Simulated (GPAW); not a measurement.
Crystal: FeO (Wuestite).

```
CELL_PARAMETERS angstrom
0.00000 2.15540 2.15540
2.15540 0.00000 2.15540
2.15540 2.15540 0.00000
ATOMIC_POSITIONS crystal
Fe 0.00000 0.00000 0.00000
O 0.50000 0.50000 0.50000
```

- Program: GPAW 26.7.0
- Task: relaxation of cell and atoms
- Functional: PBEsol
- Potentials or basis: PAW data sets generated in the run's folder for this functional
- Cutoff: 800 eV
- Basis: pw
- k mesh: 8 × 8 × 8
- Occupations: fermi-dirac, width 0.05 eV
- Spin: collinear spin, ferromagnetic start
- Starting moments: [3.0, 0.0] μB

At the start: pressure -6.9 GPa; volume 10.01 Å³/atom.

How do energy, volume and symmetry change on relaxing?

Over 3 steps the energy falls by 6.4 meV/atom and the volume is 9.65 Å³/atom (-3.6 %); space group Fm-3m (No. 225, to 0.05 Å); moment 4.00 μB per cell.

Step by step:
| step | energy change (eV) | largest force (eV/Å) | pressure (GPa) | volume (Å³) |
| --- | --- | --- | --- | --- |
| 1 | 0.0000 | 0.0000 | -6.91 | 20.03 |
| 2 | -0.0062 | 0.0000 | -5.21 | 19.84 |
| 3 | -0.0127 | 0.0000 | 0.24 | 19.31 |

Final structure:
```cif
data_structure
_symmetry_space_group_name_H-M 'P 1'
_symmetry_Int_Tables_number 1
_cell_length_a 3.0113
_cell_length_b 3.0113
_cell_length_c 3.0113
_cell_angle_alpha 60.000
_cell_angle_beta 60.000
_cell_angle_gamma 60.000
_cell_volume 19.31
loop_
_atom_site_label
_atom_site_type_symbol
_atom_site_fract_x
_atom_site_fract_y
_atom_site_fract_z
_atom_site_occupancy
Fe1 Fe 0.00000 0.00000 0.00000 1
O1 O 0.50000 0.50000 0.50000 1
```

Caveat: each step starts from the last one's moments, so a moment once lost doesn't come back; the real-space grid changes only in steps as the cell moves; a cell with one magnetic atom can't hold antiferromagnetic order, which such compounds often take.

Cost: the PBEsol cell relaxation behind this (2 atoms in its input) needed 57 s of wall time on one thread of Arm Neoverse V1. The host was shared with other jobs, which can slow a run.
